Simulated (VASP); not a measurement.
Ta2Co:

```
Ta Co
1.0
    -3.04214    3.04214    2.48276
     3.04214   -3.04214    2.48276
     3.04214    3.04214   -2.48276
Ta Co
4 2
Direct
  0.16135 0.66135 0.82271
  0.66135 0.83865 0.50000
  0.33865 0.16135 0.50000
  0.83865 0.33865 0.17729
  0.75000 0.75000 0.00000
  0.25000 0.25000 0.00000
```

The cell comes from a database or a generator and needn't be the stable form of this composition.

```yaml
Program: VASP 6.6.1
Task: relaxation of cell and atoms
Functional: PBE
Potentials_or_basis: VASP PAW PBE potentials, release 64 (Ta_pv, Co)
Cutoff: 600 eV
k_mesh: 4 × 4 × 4
Occupations: gaussian, width 0.1 eV
Spin: no spin polarisation
```

At the start: pressure 3.8 GPa; volume 15.32 Å³/atom.

Task: Where does the relaxation end?

Result: Over 7 steps the energy falls by 3.2 meV/atom and the volume is 15.58 Å³/atom (+1.7 %); space group I4/mcm (No. 140, to 0.05 Å).

Step by step:
```
step  energy change (eV)  largest force (eV/Å)  pressure (GPa)  volume (Å³)
   1              0.0000                0.0262            3.79        91.91
   2              0.0626                0.0813           -7.38        96.80
   3             -0.0185                0.0117           -0.05        93.45
   4             -0.0185                0.0127           -0.06        93.48
   5             -0.0184                0.0151           -0.34        93.59
   6             -0.0185                0.0132           -0.15        93.51
   7             -0.0193                0.0127           -0.19        93.48
```

Final structure:
```
CELL_PARAMETERS angstrom
-3.06607 3.06607 2.48596
3.06607 -3.06607 2.48596
3.06607 3.06607 -2.48596
ATOMIC_POSITIONS crystal
Ta 0.16136 0.66136 0.82273
Ta 0.66136 0.83864 0.50000
Ta 0.33864 0.16136 0.50000
Ta 0.83864 0.33864 0.17727
Co 0.75000 0.75000 0.00000
Co 0.25000 0.25000 0.00000
```

Caveat: the k mesh is coarse (spacing up to 0.41 Å⁻¹), so the values aren't converged.

The PBE cell relaxation behind this (6 atoms in its input) took 4.8 min (wall time) on one MPI rank of Intel Xeon Platinum 8488C (Sapphire Rapids). The command was `mpirun -np 1 vasp_std > vasp.out`. The host was shared with other jobs.
